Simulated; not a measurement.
A run of the program is set up as follows.

Contents of input.yaml:

```yaml
crystal:
  lattice:
    - [3.11012508, 0.0, 0.0]
    - [0.0, 3.11012508, 0.0]
    - [0.0, 0.0, 3.11012508]
  atoms:
    - { symbol: Pd, position: [0.5, 0.5, 0.5] }
    - { symbol: Mn, position: [0.0, 0.0, 0.0], spin: 4.0 }
hamiltonian:
  xc: lda
  pseudopotentials: { kind: paw }
magnetization:
  spin_polarized: true
kpoints:
  mp_grid: { grid: [7, 7, 7] }
scf:
  occupations: { method: fermi_dirac, width: 0.05 }
phonons:
  method: dfpt
```

Potentials or basis: built-in PAW.

Run with:

```bash
$ dft run input.yaml --threads 2 --pin off --max-ram 5632MiB --backend cpu --events-out ev --progress --plain --runs-dir out
```

Task: Predict the highest phonon frequency at Γ.

Result: 183 cm⁻¹.

Task: Predict the net moment.

Result: 4.49 μB per cell.

Task: Predict the band gap on the k mesh.

Result: None (metal or under the smearing width).

Task: What does it give for the site moments?

Result: Pd +0.42; Mn +3.88 μB.

Phonon frequencies in cm⁻¹ (negative: imaginary):
```
              q point        frequencies
(0.000, 0.000, 0.000)  0 0 0 183 183 183
```

Timing: the LDA phonon run behind this took 6.3 s on 2 threads of Intel Xeon Platinum 8375C (Ice Lake), with a peak memory of 0.52 GiB. The host was shared, and the program was a development build.
